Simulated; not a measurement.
## Pb: the effect of functional

Crystal: Pb.

```xyz
4
Lattice="3.5244 0.0000 0.0000 -1.7622 3.0522 0.0000 0.0000 0.0000 11.4952" Properties=species:S:1:pos:R:3 pbc="T T T"
Pb    1.7622    1.0174    8.6214
Pb    0.0000    0.0000    5.7476
Pb    0.0000    2.0348    2.8738
Pb    0.0000    0.0000    0.0000
```

This isn't the form of Pb at room conditions, which is fcc.

Alike in all runs:

* Program: an electronic-structure code
* Task: band structure
* Potentials or basis: all-electron LAPW, scalar-relativistic
* Cutoff: 140 eV (chosen from the basis error)
* Basis error allowed: 0.002 eV/atom
* k mesh: 9 × 9 × 3
* Occupations: fermi-dirac, width 0.05 eV
* Spin: no spin polarisation

| functional | pressure (GPa) |
| --- | --- |
| PBEsol | ? |
| LDA | -3.0 |
| r2SCAN | 0.1 |

**Question.** What does the run with functional PBEsol give?

**Answer.** Pressure -1.5 GPa.

Timing: 3 timed runs behind this (inputs of 4 atoms) took 54 to 62 s of wall time each, on 2 threads of Arm Neoverse N1. The hosts were shared with other jobs. The program was a development build.
